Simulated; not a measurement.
## ZrSe₃ (P2_1/m)

Theory: DFT PBE+D3(BJ), scalar-relativistic, plane waves, PAW.

Plane waves to 420 eV, a k mesh through Γ of 8×10×4 on the computed 8-atom cell and Gaussian smearing (0.10 eV); no spin polarisation.

The structure is relaxed at this level of theory with its symmetry kept. Whether it is the stable form of this composition wasn't checked.

```xyz
8
Lattice="5.3456 0.0000 0.0123 0.0000 3.7184 0.0000 -1.1934 0.0000 9.2635" Properties=species:S:1:pos:R:3 pbc="T T T"
Zr    0.7354    0.9296    6.1263
Zr    3.4169    2.7888    3.1494
Se    3.4152    0.9296    5.1615
Se    0.7370    2.7888    4.1142
Se    2.1864    0.9296    1.5853
Se    1.9659    2.7888    7.6904
Se    4.5820    0.9296    1.4943
Se   -0.4297    2.7888    7.7815
```

Problem. Density of states at the Fermi level?

Solution. 0.28 states/eV per cell (so small that it hangs on the mesh: a semimetal, or crossings between mesh points).

Problem. Löwdin character within 0.5 eV of the Fermi level?

Solution. Se 4p 82 %, Zr 4d 12 %.

Problem. Bader charges (e)?

Solution. Zr (2 in the cell) 1.83, Se (2 in the cell) -0.95, Se (2 in the cell) -0.44, Se (2 in the cell) -0.44.

Cost: 1 run of about 7.4 core-minutes, on Arm Neoverse V1 (shared hosts).